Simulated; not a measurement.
Runs of the program on Sn2Pt. The structure is cubic, space group Fm-3m (No. 225). The conventional cell has a = 6.425 Å, b = 6.425 Å, c = 6.425 Å, α = 90.00°, β = 90.00°, γ = 90.00°. Pt (site symmetry m-3m) is surrounded by 8 Sn at 2.78 Å. Around Sn (site symmetry -43m) lie 4 Pt at 2.78 Å.

```tsv
task	level	potentials or basis	cutoff (eV)	basis error allowed	pressure (GPa)	V0 of scaled cells (Å³/atom)	B0 (GPa)
equation of state	r2SCAN	all-electron LAPW, scalar-relativistic	-	0.002 eV/atom	-	(a)	109
equation of state	PBEsol	all-electron LAPW, scalar-relativistic	-	0.001 eV/atom	-	22.43	110
band structure	PBEsol	all-electron LAPW, scalar-relativistic	245	0.002 eV/atom	1.7	-	-
band structure	LDA	all-electron LAPW, scalar-relativistic	245	0.002 eV/atom	-0.9	-	-
equation of state	PBEsol	all-electron LAPW, scalar-relativistic	-	0.002 eV/atom	-	22.43	110
band structure	PBEsol	all-electron LAPW, inner shells corrected to Dirac's equation	245	0.002 eV/atom	1.7	-	-
band structure	PBEsol	all-electron PAW datasets made for the crystal	260	-	1.7	-	-
band structure	r2SCAN	all-electron LAPW, scalar-relativistic	245	0.002 eV/atom	3.2	-	-
equation of state	LDA	all-electron LAPW, scalar-relativistic	-	0.002 eV/atom	-	21.93	(b)
band structure	PBEsol	all-electron LAPW, non-relativistic	245	0.002 eV/atom	9.2	-	-
single point	PBEsol	all-electron LAPW, scalar-relativistic	265	0.001 eV/atom	1.7	-	-
```

Alike in all rows: no spin polarisation; cell as given; k mesh 7 × 7 × 7; smearing fermi-dirac 0.05 eV.

Problem. Estimate the missing entries.

Solution. (a) 22.73; (b) 117.

Caveats: relativity is left out, which matters for the heavier elements (some runs).

Not every run made on this cell is shown here.

Wall-clock times with 3 atoms in the input: PBEsol single point, 7.2 s; LDA band structure, 15 s; PBEsol band structure (4 runs), 11 to 18 s each; r2SCAN band structure, 20 s; LDA equation of state, 44 s; PBEsol equation of state (2 runs), 52 s each; r2SCAN equation of state, 63 s. They ran on 2 threads of various AMD EPYC and Arm Neoverse processors. This isn't a like-for-like benchmark. The hosts were shared, so the times are rough. The program was a development build.
